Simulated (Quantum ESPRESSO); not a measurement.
A calculation with Quantum ESPRESSO 7.5 of TaW (ASE script, structure from a POSCAR):

run.py

```python
import numpy as np
from ase.calculators.espresso import Espresso, EspressoProfile
from ase.io import read

atoms = read('POSCAR')

input_data = {
    'control': {'calculation': 'scf', 'prefix': 'pwscf', 'outdir': './tmp', 'tprnfor': True, 'tstress': True, 'disk_io': 'nowf'},
    'system': {'ecutwfc': 56.0, 'ecutrho': 448.0, 'nbnd': 21, 'occupations': 'smearing', 'smearing': 'fd', 'degauss': 0.00367493},
    'electrons': {'conv_thr': 4e-10, 'electron_maxstep': 120, 'mixing_beta': 0.5},
}
pseudopotentials = {'W': 'w_pbesol_v1.2.uspp.F.UPF', 'Ta': 'ta_pbesol_v1.uspp.F.UPF'}
profile = EspressoProfile(command='mpirun -n 2 pw.x -nk 2', pseudo_dir='pseudo')
dft = Espresso(profile=profile, input_data=input_data, pseudopotentials=pseudopotentials, kpts=(10, 10, 6), koffset=(0, 0, 0))
atoms.calc = dft

print(f'energy {atoms.get_potential_energy():.8f} eV')
print('forces (eV/A)')
print(np.round(atoms.get_forces(), 6))
print('stress (eV/A^3, Voigt)')
print(np.round(atoms.get_stress(), 8))
print(f'Fermi level {dft.get_fermi_level():.4f} eV')
```

Contents of POSCAR:

```
TaW
1.0
    1.6141287900     -2.3070255000      0.0000000000
    1.6141287900      2.3070255000      0.0000000000
    0.0000000000      0.0000000000      4.5213984100
W Ta
1 1
Direct
    0.5000000000      0.5000000000      0.5000000000
    0.0000000000      0.0000000000      0.0000000000
```

Potentials or basis: GBRV 1.5 PBEsol.

Command:

```sh
$ OMP_NUM_THREADS=1 python run.py
```

The cell comes from a database or a generator and needn't be the stable form of this composition.

Q: Write the same calculation in another form: native input, structure typed inline.

A: As run:

File pw.in:

```
&CONTROL
  calculation = 'scf'
  prefix = 'pwscf'
  outdir = './tmp'
  pseudo_dir = './pseudo'
  tprnfor = .true.
  tstress = .true.
  disk_io = 'low'
/
&SYSTEM
  ibrav = 0
  celldm(1) = 8
  nat = 2
  ntyp = 2
  ecutwfc = 56
  ecutrho = 448
  nbnd = 21
  occupations = 'smearing'
  smearing = 'fd'
  degauss = 0.00367493
/
&ELECTRONS
  conv_thr = 4d-10
  electron_maxstep = 120
  mixing_beta = 0.5
/
ATOMIC_SPECIES
W    183.8400 w_pbesol_v1.2.uspp.F.UPF
Ta   180.9479 ta_pbesol_v1.uspp.F.UPF
CELL_PARAMETERS alat
  0.3812826678717  -0.5449557946910   0.0000000000000
  0.3812826678717   0.5449557946910   0.0000000000000
  0.0000000000000   0.0000000000000   1.0680255869023
ATOMIC_POSITIONS crystal
W      0.5000000000    0.5000000000    0.5000000000
Ta     0.0000000000    0.0000000000    0.0000000000
K_POINTS automatic
10 10 6 0 0 0
```

The input pp_density.in:

```
&INPUTPP
  prefix = 'pwscf'
  outdir = './tmp'
  filplot = 'density.dat'
  plot_num = 0
/
&PLOT
  nfile = 1
  filepp(1) = 'density.dat'
  iflag = 3
  output_format = 6
  fileout = 'density.cube'
/
```

File pp_potential.in:

```
&INPUTPP
  prefix = 'pwscf'
  outdir = './tmp'
  filplot = 'potential.dat'
  plot_num = 11
/
&PLOT
  nfile = 1
  filepp(1) = 'potential.dat'
  iflag = 3
  output_format = 6
  fileout = 'potential.cube'
/
```

Potentials or basis: GBRV 1.5 PBEsol.

Launch:

```sh
$ OMP_NUM_THREADS=1 mpirun -n 2 pw.x -nk 2 -in pw.in > pw.out
$ OMP_NUM_THREADS=1 mpirun -n 1 pp.x -in pp_density.in > pp_density.out
$ OMP_NUM_THREADS=1 mpirun -n 1 pp.x -in pp_potential.in > pp_potential.out
```

Both were run:

|  | ASE script, structure from a POSCAR | native input, structure typed inline |
| --- | --- | --- |
| Pressure | -5.0 GPa | -5.0 GPa |
| Band gap on the k mesh | none (metal or under the smearing width) | none (metal or under the smearing width) |

Keys that steer only the numerical path or the files written may differ.

Time and hardware: of two timed runs behind this (PBEsol single point; inputs of 2 atoms), the shorter took 76 s of wall time and the longer 90 s, on 2 MPI ranks of Intel Xeon at 2.5 GHz (Skylake/Cascade Lake). The hosts were shared, so the times are rough.
